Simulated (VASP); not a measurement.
Input of a VASP 6.6.1 run:

Contents of INCAR:

```
SYSTEM = BaO2
  ALGO = Normal
  EDIFF = 1E-7
  ENCUT = 520
  ISIF = 2
  ISMEAR = -1
  LASPH = .TRUE.
  LCHARG = .FALSE.
  LMIXTAU = .TRUE.
  LREAL = .FALSE.
  LWAVE = .FALSE.
  METAGGA = SCAN
  NELM = 100
  PREC = Accurate
  SIGMA = 0.05
```

File KPOINTS:

```
k-points
0
G
  10 10 10
  0 0 0
```

File POSCAR:

```
BaO2
1.0
   -1.9008000000      1.9008000000      3.3893000000
    1.9008000000     -1.9008000000      3.3893000000
    1.9008000000      1.9008000000     -3.3893000000
Ba O
1 2
Direct
    0.0000000000      0.0000000000      0.0000000000
    0.6093000000      0.6093000000      0.0000000000
    0.3907000000      0.3907000000      0.0000000000
```

The input KPOINTS_OPT:

```
path GXYSGZS1NPY1Z,XP
10
line-mode
reciprocal
 0.0000000000  0.0000000000  0.0000000000  G
 0.0000000000  0.0000000000  0.5000000000  X

 0.0000000000  0.0000000000  0.5000000000  X
-0.1572616499  0.1572616499  0.5000000000  Y

-0.1572616499  0.1572616499  0.5000000000  Y
-0.3286308249  0.3286308249  0.3286308249  S

-0.3286308249  0.3286308249  0.3286308249  S
 0.0000000000  0.0000000000  0.0000000000  G

 0.0000000000  0.0000000000  0.0000000000  G
 0.5000000000  0.5000000000 -0.5000000000  Z

 0.5000000000  0.5000000000 -0.5000000000  Z
 0.3286308249  0.6713691751 -0.3286308249  S1

 0.3286308249  0.6713691751 -0.3286308249  S1
 0.0000000000  0.5000000000  0.0000000000  N

 0.0000000000  0.5000000000  0.0000000000  N
 0.2500000000  0.2500000000  0.2500000000  P

 0.2500000000  0.2500000000  0.2500000000  P
 0.5000000000  0.5000000000 -0.1572616499  Y1

 0.5000000000  0.5000000000 -0.1572616499  Y1
 0.5000000000  0.5000000000 -0.5000000000  Z

 0.0000000000  0.0000000000  0.5000000000  X
 0.2500000000  0.2500000000  0.2500000000  P
```

Potentials or basis: VASP PAW PBE potentials, release 64 (Ba_sv, O).

Command:

```sh
$ cat potpaw_PBE.64/Ba_sv/POTCAR potpaw_PBE.64/O/POTCAR > POTCAR
$ mpirun -np 1 vasp_std > vasp.out
```

Q: Estimate the largest force.

A: 0.316 eV/Å.

Q: Estimate the pressure.

A: 3.0 GPa.

Stress tensor (GPa, compression positive):
```
2.25 0.00 0.00
0.00 2.25 0.00
0.00 0.00 4.56
```

Caveat: the PAW data sets were made with another functional, which shifts forces and pressure a little.

Cost: the SCAN band structure behind this (3 atoms in its input) took 7.5 min (wall time) on one MPI rank of AMD EPYC 9R45 (Zen 5). The host was shared with other jobs, which can slow a run.
